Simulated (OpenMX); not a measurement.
## Li2O: equation of state with LDA

Li2O:

```
O Li
1.0
     0.00000    2.32685    2.32685
     2.32685    0.00000    2.32685
     2.32685    2.32685    0.00000
O Li
1 2
Direct
  0.00000 0.00000 0.00000
  0.25000 0.25000 0.25000
  0.75000 0.75000 0.75000
```

The cell comes from a database or a generator and needn't be the stable form of this composition.

```json
{"Program": "OpenMX 3.8.5", "Task": "equation of state", "Functional": "LDA", "Potentials or basis": "OpenMX 2013 LDA set, O6.0-s2p2d1, Li8.0-s3p2, fixed grid of 32 × 32 × 32 points", "k mesh": "11 × 11 × 11", "Occupations": "fermi-dirac, width 0.05 eV", "Spin": "no spin polarisation", "Mixing scheme": "rmm-diisk", "SCF threshold": "1e-08 Ha", "Solver": "band", "Grid points, held for all volumes": "32 × 32 × 32"}
```

```yaml
Equilibrium_volume: "7.72 Å³/atom (rough: see the caveat)"
Bulk_modulus: 84 GPa (rough)
```

Energy against volume, from the lowest point:
```csv
volume (Å³/atom),energy (meV/atom)
7.895,0.00
8.063,2.87
8.231,7.49
8.399,13.63
8.567,21.33
8.735,30.50
8.903,40.88
```

Caveat: the fit is doubtful: noisy points or a state that changes with volume; the minimum lies near or beyond the end of the volumes run; volumes in these bases differ from converged ones by about 1 %, for some elements by several; the basis of atomic orbitals isn't converged, which shifts pressures, moduli and gaps.
